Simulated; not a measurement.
TiAl3: competing structures

The calculation used an electronic-structure code, DFT r2SCAN, scalar-relativistic, plane waves, PAW. Settings: cutoff 500 eV, Γ-centred meshes no coarser than 0.19 Å⁻¹ for metals and 0.3 Å⁻¹ for insulators (2π included), Gaussian smearing.

Temperature and zero-point effects are left out. Only the structures computed here compete, so a lower one can exist. For metals, differences of a few meV/atom aren't resolved. No run is spin-polarised.

| # | started from | space group | atoms | V (Å³/atom) | ΔE (meV/atom) | gap on mesh (eV) |
| --- | --- | --- | --- | --- | --- | --- |
| 1 | database cell | I4/mmm (No. 139) | 4 | 15.7 | 0 | 0.00 |
| 2 | database cell | Pm-3m (No. 221) | 4 | 15.5 | 24 | 0.00 |
| 3 | sites of a reported Ni3Sb cell | Pmmn (No. 59) | 8 | 15.6 | 83 | 0.00 |

The lowest structure: Space group I4/mmm (No. 139), tetragonal, a = 3.824 Å, c = 8.563 Å. Around Ti lie 4 Al at 2.70 Å and 8 Al at 2.87 Å; Al on Wyckoff site b (1 atom of the primitive cell) has 4 Ti at 2.70 Å and 8 Al at 2.87 Å; Al on Wyckoff site d (2 atoms of the primitive cell) has 4 Al at 2.70 Å, 4 Al at 2.87 Å and 4 Ti at 2.87 Å. Its energy against the elements is -0.43 eV/atom. Formation energies are uncorrected and refer to the lowest elemental structures computed at the same level.

```xyz
4
Lattice="-1.9121 1.9121 4.2815 1.9121 -1.9121 4.2815 1.9121 1.9121 -4.2815" Properties=species:S:1:pos:R:3 pbc="T T T"
Ti    0.0000    0.0000    0.0000
Al    0.0000    0.0000    4.2815
Al    0.0000    1.9121    2.1408
Al    1.9121    0.0000    2.1408
```

The second: Space group Pm-3m (No. 221), cubic, a = 3.956 Å. Ti is coordinated by 12 Al at 2.80 Å; Al has 4 Ti at 2.80 Å and 8 Al at 2.80 Å.

Run times: 8 of the runs behind this took 4.1 s to 3.3 min of wall time each (median 36 s), on 1 to 4 threads of Arm Neoverse V1 or Arm Neoverse V2 (where recorded). Some hosts were shared, and the program was a development build.
